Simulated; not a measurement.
# Compressing Ta$_{2}$Ni: a fit and a missing row

Ta$_{2}$Ni, I4/mcm, a = 6.161 Å, c = 4.809 Å. The structure is a COD entry; whether it is the stable form wasn't checked. The program: PBEsol, PAW, 420 eV, Γ-centred 10×10×10 mesh on 6 atoms, Gaussian smearing 0.10 eV; no spin polarisation. Shape and atoms are relaxed at each volume; pressure is positive in compression.

| V (Å³/atom) | P (GPa) |
| --- | --- |
| 14.302 | 16.35 |
| 14.758 | ? |
| 15.215 | -0.01 |
| 15.671 | -6.50 |
| 16.128 | -12.07 |

Question: Take V0 = 15.215 Å³/atom, count pressures from its P0 = -0.01 GPa, fit the third-order Birch–Murnaghan form to the other rows, and predict the missing pressure.

Answer: With the Eulerian strain f = ½[(V0/V)^(2/3) − 1] and y = (P − P0)/[3f(1 + 2f)^(5/2)], the form is the line y = B0 + 1.5 B0 (B0′ − 4) f. Rows (f, y): 0.02106, 233.6; -0.00975, 233.1; -0.01905, 232.5. Means f = -0.002580, y = 233.07; Σ(Δf)² = 0.0008815, ΣΔfΔy = 0.02170; the slope is their ratio. y = 233.1 + 24.62 f GPa, so B0 = 233.1 GPa and B0′ = 4 + 2 × (24.62)/(3 × 233.1) = 4.07. At V = 14.758, f = 0.01027, y = 233.35 and P = 7.55 GPa. The run gave 7.55 GPa, the same to the digits shown.

Spin–orbit coupling is left out, which can shift energies with elements as heavy as these.

Wall times with 6 atoms in the input, where recorded: PBEsol fixed-volume relaxation (7 runs), 1.9 to 2.4 min each; PBEsol cell relaxation, 3.4 min. They ran on one thread of Arm Neoverse V1. This isn't a like-for-like benchmark. The hosts were shared, and the program was a development build.
